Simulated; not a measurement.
Crystal: SiS2.

```
S Si
1.0
    -2.78200    4.77250    2.77600
     2.78200   -4.77250    2.77600
     2.78200    4.77250   -2.77600
S Si
4 2
Direct
  0.38180 0.70880 0.09060
  0.61820 0.29120 0.90940
  0.88180 0.79120 0.67300
  0.11820 0.20880 0.32700
  0.25000 0.25000 0.00000
  0.75000 0.75000 0.00000
```

Program: an electronic-structure code. Alike in all runs: task band structure; potentials or basis all-electron LAPW, scalar-relativistic; no spin polarisation; cell as given; k mesh 7 × 7 × 7; smearing fermi-dirac 0.05 eV; basis error allowed 0.002 eV/atom.

Problem. Order these runs on this cell by their band gap on the k mesh, lowest first.
A. level r2SCAN; cutoff (eV) 250
B. level PBE; cutoff (eV) 250
C. level LDA; cutoff (eV) 252

Solution. C (2.58 eV), B (2.78 eV), A (3.17 eV).

A k mesh can miss the band edges.

Not every run made on this cell is shown here.

Run times: 3 timed runs behind this (inputs of 6 atoms) needed 77 to 91 s of wall time each, on 4 threads of Intel Xeon at 2.5 GHz (Skylake/Cascade Lake). The hosts were shared, so the times are rough. The program was a development build.
